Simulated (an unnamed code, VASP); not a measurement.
This is a calculation of C3N4 for VASP 6.6.1.

File INCAR:

```
SYSTEM = C3N4
PREC = Accurate ; ENCUT = 520
EDIFF = 1E-7 ; ISMEAR = -1
SIGMA = 0.05 ; LREAL = .False.
LASPH = .True. ; NELM = 100
ALGO = Normal ; ISIF = 2
LWAVE = .False. ; LCHARG = .False.
GGA = PE ; NBANDS = 25
```

The input KPOINTS:

```
regular mesh
0
Gamma
  8 8 8
  0 0 0
```

File POSCAR:

```
C3N4
1.0
    3.5245619181      0.0000000000      0.0000000000
    0.0000000000      3.5245619181      0.0000000000
    0.0000000000      0.0000000000      3.5245619181
N C
4 3
Direct
    0.7543130000      0.2456870000      0.2456870000
    0.2456870000      0.7543130000      0.2456870000
    0.7543130000      0.7543130000      0.7543130000
    0.2456870000      0.2456870000      0.7543130000
    0.0000000000      0.5000000000      0.0000000000
    0.5000000000      0.0000000000      0.0000000000
    0.0000000000      0.0000000000      0.5000000000
```

Potentials or basis: VASP PAW PBE potentials, release 64 (N, C).

Run with:

```bash
$ cat potpaw_PBE.64/N/POTCAR potpaw_PBE.64/C/POTCAR > POTCAR
$ mpirun -np 1 vasp_std > vasp.out
```

Question: Translate it to the unnamed code. Potentials there: unnamed-code PAW.

Answer: As run (the cutoff follows the program's own potentials):

File input.yaml:

```yaml
crystal:
  lattice:
    - [3.5245619181, 0.0, 0.0]
    - [0.0, 3.5245619181, 0.0]
    - [0.0, 0.0, 3.5245619181]
  atoms:
    - { symbol: "N", position: [0.754313, 0.245687, 0.245687] }
    - { symbol: "N", position: [0.245687, 0.754313, 0.245687] }
    - { symbol: "N", position: [0.754313, 0.754313, 0.754313] }
    - { symbol: "N", position: [0.245687, 0.245687, 0.754313] }
    - { symbol: C, position: [0.0, 0.5, 0.0] }
    - { symbol: C, position: [0.5, 0.0, 0.0] }
    - { symbol: C, position: [0.0, 0.0, 0.5] }
hamiltonian:
  xc: pbe
  pseudopotentials: { kind: paw }
kpoints:
  mp_grid: { grid: [8, 8, 8] }
scf:
  occupations: { method: fermi_dirac, width: 0.05 }
output:
  forces: true
  stress: true
  eigenvalues: true
```

Potentials or basis: unnamed-code PAW.

Launch:

```console
$ dft run input.yaml --threads 4 --pin off --max-ram 10240MiB --backend cpu --events-out ev --progress --plain --runs-dir out
```

Both were run:

|  | VASP | unnamed code | unnamed code less VASP |
| --- | --- | --- | --- |
| gap on the k mesh at the Fermi level (eV) | 2.38 | 2.40 | +0.016 |
| least direct gap on the mesh (eV) | 2.38 | 2.40 | +0.016 |
| pressure (GPa) | -20.9 | -21.3 | -0.45 |
| rms of the force components (eV/Å) | 0.144 | 0.144 | +0.0001 |

Atom by atom the forces differ by 0.000 eV/Å (rms over components).

Caveats: the pressure holds a Pulay correction of +1.3 GPa for the finite cutoff (unnamed code). A k mesh can miss the band edges.

Time and hardware:

- unnamed code: 0.95 s of wall time on 4 threads of an Arm Neoverse V1, started by `dft run input.yaml --threads 4 --pin off --max-ram 10240MiB --backend cpu --events-out ev --progress --plain --runs-dir out`.

Each time is that of a single run on a shared host, so it is rough. A run may also have computed things that aren't shown. The unnamed code was a development build.
